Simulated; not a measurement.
Frozen normal mode in GaN

Method: DFT PBE, scalar-relativistic, plane waves, PAW. Cutoff 420 eV, Γ-centred 12×12×6 k-points, Gaussian smearing of 0.05 eV. No spin polarisation. Energies are free energies at this smearing, counted from the undisturbed cell; pressure is positive in compression.

The starting cell (as given, not relaxed at this level; it stands at 7.3 GPa):

```
Ga N
1.0
     3.18000    0.00000    0.00000
    -1.59000    2.75396    0.00000
     0.00000    0.00000    5.16600
Ga N
2 2
Direct
  0.33333 0.66667 0.00000
  0.66667 0.33333 0.50000
  0.33333 0.66667 0.37500
  0.66667 0.33333 0.87500
```

A zone-centre mode of this cell is frozen in: each atom moves by x times its row below, so x is the largest displacement.
```
atom ux uy uz
 Ga1  -0.201  0.000  0.000
 Ga2  -0.201  0.000  0.000
  N3   1.000  0.000  0.000
  N4   1.000  0.000  0.000
```

```
  x (Å)  ΔE (meV/cell) force along the mode (eV/Å) pressure (GPa) gap on the mesh (eV)
-0.3000         1846.0                        13.47            21.9                  1.67
-0.1500          428.2                         5.86            10.8                  1.78
 0.0000            0.0                         0.00             7.3                  1.96
 0.0375           26.1                        -1.39             7.5                  1.93
 0.0750          104.9                        -2.82             8.1                  1.88
 0.1125          238.1                        -4.30             9.2                  1.83
 0.1875          679.0                        -7.53            12.8                  1.73
 0.2250          995.0                        -9.34            15.3                  1.70
 0.2625         1381.8                       -11.32            18.3                  1.68
```

By symmetry 0.3000 repeats -0.3000, -0.2250 repeats 0.2250, 0.1500 repeats -0.1500, -0.0750 repeats 0.0750 in energy, with the opposite slope along the path.

Time and hardware: 9 of the runs behind this (PBE single point; inputs of 4 atoms) took 2.5 to 11 s of wall time each (median 8.4 s), on 2 threads of Arm Neoverse V2. Launch command: `dft run input.yaml --threads 2 --pin off --max-ram 5120MiB --backend cpu --events-out ev --progress --plain --runs-dir out`. The hosts were shared, and the program was a development build.
